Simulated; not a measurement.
Bulk crystal (TiAl) after relaxation:

```
Ti Al
1.0
     2.81056    0.00000    0.00000
     0.00000    2.81056    0.00000
     0.00000    0.00000    4.06500
Ti Al
1 1
Cartesian
  0.0000 0.0000 0.0000
  1.4053 1.4053 2.0325
```

Miller indices refer to the conventional cell of P4/mmm (No. 123), a = 2.811 Å, b = 2.811 Å, c = 4.065 Å, α = 90.00°, β = 90.00°, γ = 90.00°.

Consider the (100) slab of 7 planes, 8.4 Å thick with 15 Å of vacuum as cut; outer planes Ti (top) and Ti (bottom), all atoms relaxed.

Level of theory: DFT r2SCAN, scalar-relativistic, plane waves, PAW. Settings: cutoff 500 eV, Γ-centred mesh 12×9×1 on the computed 7-atom cell, Gaussian smearing of 0.10 eV; no spin polarisation. The cell repeats along c with a dipole correction in the vacuum.

The slab isn't stoichiometric (Ti4Al3), so its surface energy depends on the chemical potentials; it is given with the excess atoms taken from the element's standard state, a limit at which the compound may itself be unstable, so the figure can be too low.

Problem. Estimate the surface energy with the excess atoms taken from the elements.

Solution. 2.40 J/m².

Problem. Predict the work function.

Solution. 3.17 eV.

Problem. The top two planes lie 1.405 Å apart in the bulk. How does relaxation change this?

Solution. The spacing becomes 1.257 Å (-10.5 %).

Run times: 6 of the runs behind this needed 4.1 s to 4 min of wall time each (median 37 s), on 1 to 4 threads of Arm Neoverse N1 or Intel Xeon at 2.7 GHz (where recorded). Some hosts were shared with other jobs. The program was a development build.
